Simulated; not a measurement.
**Li2Se with Cu replacing Li: gradients before and after relaxing the atoms**

Start: a supercell of Li2Se (antifluorite type, Fm-3m) built from a computed structure from the Materials Project (it need not be an observed phase), with all atoms left at the host's positions.

```cif
data_Li15CuSe8
_symmetry_space_group_name_H-M 'F-43m'
_symmetry_Int_Tables_number 216
_cell_length_a 11.9042
_cell_length_b 11.9042
_cell_length_c 11.9042
_cell_angle_alpha 90.000
_cell_angle_beta 90.000
_cell_angle_gamma 90.000
loop_
_atom_site_label
_atom_site_type_symbol
_atom_site_symmetry_multiplicity
_atom_site_Wyckoff_symbol
_atom_site_fract_x
_atom_site_fract_y
_atom_site_fract_z
Cu Cu 4 d 0.7500 0.7500 0.7500
Li2 Li 24 f 0.0000 0.7500 0.0000
Li8 Li 4 c 0.2500 0.2500 0.2500
Li9 Li 4 a 0.5000 0.0000 0.5000
Li10 Li 24 g 0.7500 0.0000 0.7500
Li16 Li 4 b 0.0000 0.5000 0.0000
Se17 Se 16 e 0.3750 0.1250 0.3750
Se20 Se 16 e 0.8750 0.8750 0.6250
```

One atom of each set is listed; the run and its k-mesh use a cell of 24 atoms with edges of 8.42, 8.42, 8.42 Å.

Method: Kohn–Sham DFT, PBE, plane waves and PAW, scalar-relativistic, 420 eV cutoff, Γ-centred 3×3×3 k-points, Fermi–Dirac smearing 0.01 eV.

The largest force at the start is 0.16 eV/Å. Relaxing the ions at fixed cell moves them by 0.032 Å at most (atom 10, Li) and 0.019 Å rms. End positions:

Cu (0.7500, 0.7500, 0.7500)
Li2 (0.0000, 0.7512, 0.0000)
Li8 (0.2500, 0.2500, 0.2500)
Li9 (0.5000, 0.0000, 0.5000)
Li10 (0.7500, 0.9973, 0.7500)
Li16 (0.0000, 0.5000, 0.0000)
Se17 (0.3748, 0.1252, 0.3748)
Se20 (0.8741, 0.8741, 0.6259)

```csv
site,moved (Å),first shell before,first shell after,V_zz before (10²¹ V/m²),η before
Cu,0.000,4 Se at 2.58 Å,4 Se at 2.56 Å,0.00,–
Se17,0.005,8 Li at 2.58 Å,8 Li at 2.57–2.59 Å,-0.11,0.00
Se20,0.019,"1 Cu at 2.58 Å, 7 Li at 2.58 Å","7 Li at 2.55–2.60 Å, 1 Cu at 2.56 Å",8.45,0.00
```

(1) How do the gradients change?

## Answers

(1) 

```csv
site,V_zz after,η after,change of V_zz
Cu,0.00,–,0.00
Se17,-0.36,0.00,-0.25
Se20,8.70,0.00,+0.25
```

The largest change of V_zz is on Se20, from 8.45 to 8.70. In per cent, |V_zz| changes by +3 on Se (all sites that start above 0.5). Other sites with |V_zz| of 0.02 or less aren't listed.

The defect repeats with the cell of 24 atoms, so it feels its images: sites between two images don't show the values beside a lone defect, and zeros or small values of η there can come from the images' arrangement.
Before: The neighbours have not yet relaxed around the defect (largest force 0.16 eV/Å), so a real crystal will differ.
After: The relaxation keeps the site symmetry -43m of the start, so the impurity can't leave its site; a start off the site could end lower.

Run times: of two timed runs behind this (inputs of 24 atoms), the shorter needed 34 s of wall time and the longer 52 s, on one thread of Arm Neoverse V1. Launch command: `dft run input.yaml --threads 1 --pin off --max-ram 2560MiB --backend cpu --events-out ev --progress --plain --runs-dir out`. The machines were shared with other jobs. The program was a development build.
